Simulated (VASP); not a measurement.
Set up this calculation in VASP 6.6.1, as the native input.

```yaml
Task: band structure
Functional: PBE
Dispersion: D3(BJ)
Potentials_or_basis: VASP PAW PBE potentials, release 64 (Cr_pv, S, Br)
Cutoff: 520 eV
k_mesh: 8 × 6 × 4
Occupations: gaussian, width 0.03 eV
Spin: collinear spin, ferromagnetic start
Starting_moments: "[3.0, 3.0, 0.0, 0.0, 0.0, 0.0] μB"
Further_INCAR_settings: ALGO = Normal; EDIFF = 1e-06; NBANDS = 38; AMIX = 0.2; BMIX = 0.0001
```

The structure of CrSBr lies in POSCAR:

```
CrSBr                                   
1.0
    3.5124982488      0.0000000000      0.0000000000
    0.0000000000      4.6909584467      0.0000000000
    0.0000000000      0.0000000000      7.8987076270
  Cr              S               Br            
     2     2     2
Direct
     0.5000000000000000    0.0000000000000000    0.8711063573494897
     0.0000000000000000    0.5000000000000000    0.1288936426505103
     0.5000000000000000    0.5000000000000000    0.9261709696797027
     0.0000000000000000    0.0000000000000000    0.0738290303202973
     0.0000000000000000    0.0000000000000000    0.6457456661064782
     0.5000000000000000    0.5000000000000000    0.3542543338935218
```

The cell is a database's computed one.

One way to write it, as run:

INCAR

```
PREC = Accurate
ENCUT = 520
EDIFF = 1E-6
ISMEAR = 0
SIGMA = 0.03
LREAL = False
LASPH = True
NELM = 150
ALGO = Normal
ISIF = 2
LWAVE = False
LCHARG = False
ISPIN = 2
MAGMOM = 3 3 0 0 0 0
LORBIT = 11
LMAXMIX = 4
GGA = PE
IVDW = 12
NBANDS = 38
AMIX = 0.2
BMIX = 1E-4
AMIX_MAG = 0.8
BMIX_MAG = 1E-4
ICORELEVEL = 1
KPAR = 2
```

KPOINTS

```
Automatic mesh
0
Gamma
  8 6 4
```

KPOINTS_OPT

```
explicit points
188
Reciprocal
 0.0000000000  0.0000000000  0.0000000000 1
 0.0357142857  0.0000000000  0.0000000000 1
 0.0714285714  0.0000000000  0.0000000000 1
 0.1071428571  0.0000000000  0.0000000000 1
 0.1428571429  0.0000000000  0.0000000000 1
 0.1785714286  0.0000000000  0.0000000000 1
[... 180 lines left out ...]
 0.0000000000  0.5000000000  0.0000000000 1
 0.0000000000  0.0000000000  0.5000000000 1
```

Potentials or basis: VASP PAW PBE potentials, release 64 (Cr_pv, S, Br).

Launch:

```bash
$ cat potpaw_PBE.64/Cr_pv/POTCAR potpaw_PBE.64/S/POTCAR potpaw_PBE.64/Br/POTCAR > POTCAR
$ mpirun -np 2 vasp_std > vasp.out
```

Results of the run:

| Quantity | Value |
| --- | --- |
| Pressure | 0.0 GPa |
| Largest force | 0.004 eV/Å |
| Band gap on the k mesh | 0.31 eV, direct |
| Band gap along the path | 0.31 eV, direct |
| Net moment | 6.00 μB per cell |
| Site moments | Cr +2.90; S -0.11; Br +0.01 μB |
| Valence electrons inside the program's atomic spheres | Cr 10.64; S 3.75; Br 4.88 |
| Dispersion energy per atom | -0.363 eV |

Caveat: only a ferromagnetic start was run, and an antiferromagnetic order may lie lower in energy.

Wall time 4.9 min on 2 MPI ranks on Intel(R) Xeon(R) 6975P-C (Granite Rapids), with other jobs on the host, peak memory 0.83 GiB a rank.
